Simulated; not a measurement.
## KBiS2: how the energy converges with the cutoff

KBiS2, R-3m, a = 4.129 Å, c = 22.090 Å. The structure is a COD entry; whether it is the stable form wasn't checked. The program: PBE, PAW, cutoff varied, Γ-centred 9×9×9 mesh on 4 atoms, Gaussian smearing 0.02 eV; no spin polarisation. Single points at one geometry, the cutoff alone changed; ΔE is the energy at zero smearing over the run at 600 eV (runs within 0.3 meV/atom of it are left out). The runs up to 350 eV lie under the cutoff recommended for these PAW datasets.

| cutoff (eV) | ΔE (meV/atom) |
| --- | --- |
| 200 | 2541.97 |
| 250 | ? |
| 300 | 28.14 |
| 350 | 2.07 |
| 420 | 0.54 |

Question: Assume ΔE falls exponentially with the cutoff, fit y = ln ΔE against x, the cutoff in eV, to the other rows, and predict the missing value.

Answer: y = 7.841, 3.337, 0.728, -0.616. Means x = 317.5, y = 2.8225; Σ(Δx)² = 25675, ΣΔxΔy = -1019; the slope is their ratio. y = 15.43 − 0.03970 x, a factor of ten per 58 eV. At 250 eV this gives ΔE = 245.92 meV/atom. The run gave 307.80, a ratio of 0.80. Between neighbouring rows the decay runs from a factor of ten per 44 eV to one per 120 eV, so one exponential is only a rough guide. The fast fall gives way to a slow tail, so a fit to low cutoffs promises convergence too early.

Timing: 7 of the runs behind this (PBE single point; inputs of 4 atoms) took 1.4 to 5.4 s of wall time each (median 2.5 s), on 2 threads (processor not recorded). The program was a development build.
